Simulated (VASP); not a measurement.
Here is a VASP 6.6.1 calculation.

File INCAR:

```
PREC     = Accurate       # precision mode
ENCUT    = 520            # plane-wave cutoff, eV
EDIFF    = 1E-6           # SCF threshold, eV
ISMEAR   = 0              # smearing method
SIGMA    = 0.05           # smearing width, eV
LREAL    = False          # projectors in reciprocal space
LASPH    = True           # aspherical terms in the spheres
NELM     = 100            # most SCF steps
ALGO     = Normal         # electronic algorithm
ISIF     = 2              # what is computed and relaxed
LWAVE    = False          # write WAVECAR
LCHARG   = False          # write CHGCAR
GGA      = PE             # functional
IVDW     = 12             # dispersion correction
NBANDS   = 35             # bands
```

The input KPOINTS:

```
regular mesh
0
Gamma
  6 6 1
```

POSCAR

```
Te2W
1.0
    3.4998763255      0.0000000000      0.0000000000
   -1.7499381628      3.0309818080      0.0000000000
    0.0000000000      0.0000000000     13.7432108610
Te W
4 2
Direct
    0.2806888334      0.8104941152      0.8828349684
    0.7193111666      0.1895058848      0.1171650316
    0.7193111666      0.1895058848      0.3828349684
    0.2806888334      0.8104941152      0.6171650316
    0.3861060359      0.5224889620      0.2500000000
    0.6138939641      0.4775110380      0.7500000000
```

Potentials or basis: VASP PAW PBE potentials, release 64 (Te, W_sv).

Launch:

```bash
$ cat potpaw_PBE.64/Te/POTCAR potpaw_PBE.64/W_sv/POTCAR > POTCAR
$ mpirun -np 1 vasp_std > vasp.out
```

Estimate the dispersion energy per atom.

-0.548 eV.

What does it give for the band gap on the k mesh?

0.79 eV, indirect (least direct gap 1.14 eV).

Stress tensor (GPa, compression positive):
```
0.39 0.63 0.00
0.63 0.70 0.00
0.00 0.00 2.33
```

Caveat: the k mesh is coarse (spacing up to 0.46 Å⁻¹), so the values aren't converged; spin-orbit coupling is left out, which moves the levels of the heavy elements; an odd mesh through Γ misses points on the zone boundary, where band edges often lie.

Cost: the PBE+D3(BJ) single point behind this (6 atoms in its input) took 2.2 min on one MPI rank of Intel Xeon Platinum 8488C (Sapphire Rapids). The host was shared with other jobs, which can slow a run.
